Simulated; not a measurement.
Input and command of a calculation (plane waves; scalar-relativistic PAW potentials unless the input names others):

```yaml
crystal:
  lattice:
    - [3.1825784895, 0.0, 0.0]
    - [-1.5912892448, 2.7561938215, 0.0]
    - [0.0, 0.0, 28.5679595787]
  atoms:
    - { symbol: "N", position: [0.3333333333, 0.6666666667, 0.2975361253] }
    - { symbol: Ga, position: [0.6666666667, 0.3333333333, 0.3199325607] }
    - { symbol: "N", position: [0.6666666667, 0.3333333333, 0.3882921007] }
    - { symbol: Ga, position: [0.3333333333, 0.6666666667, 0.4106885362] }
    - { symbol: "N", position: [0.3333333333, 0.6666666667, 0.4800235018] }
    - { symbol: Ga, position: [0.6666666667, 0.3333333333, 0.5011558764] }
    - { symbol: "N", position: [0.6666666667, 0.3333333333, 0.5705615395] }
    - { symbol: Ga, position: [0.3333333333, 0.6666666667, 0.5925845102] }
    - { symbol: C, position: [0.0, 0.0, 0.6569347142] }
    - { symbol: O, position: [0.0, 0.0, 0.6972823013] }
basis:
  ecutwfc: 420
kpoints:
  mp_grid: { grid: [9, 9, 1] }
hamiltonian:
  xc: pbesol
  hubbard: { sites: [{ species: "N", l: f, u_eff: 30.0 }] }
scf:
  occupations: { method: gaussian, width: 0.05 }
  max_iter: 60
output:
  forces: true
  eigenvalues: true
efield:
  axis: 3
  dipole_correction: true
  ramp_width: 0.04
```

```bash
dft run input.yaml --threads 2 --pin off --max-ram 5120MiB --backend cpu --events-out ev --progress --plain --runs-dir out
```

Problem. Will this input run?

Solution. The program refuses it, because of a U on a shell that isn't there (hamiltonian.hubbard: not typed → {"sites": [{"species": "N", "l": "f", "u_eff": 30.0}]}). Without that key it is accepted.

Abridged log:
```
Error: inconsistent input (hamiltonian.hubbard.sites[].l, hamiltonian.hubbard.sites[].shell): the file of N doesn't list 4f, and it can't be added: PBE doesn't bind the shell 4f of the free atom, whose level lies at +1.14 eV. Type an atom or ion with it (hamiltonian.pseudopotentials.projection_atoms), take another file or name another shell
```

Cost: 1 run of about 0.006 core-minutes, on Intel Xeon Platinum 8259CL (Skylake/Cascade Lake) (shared hosts).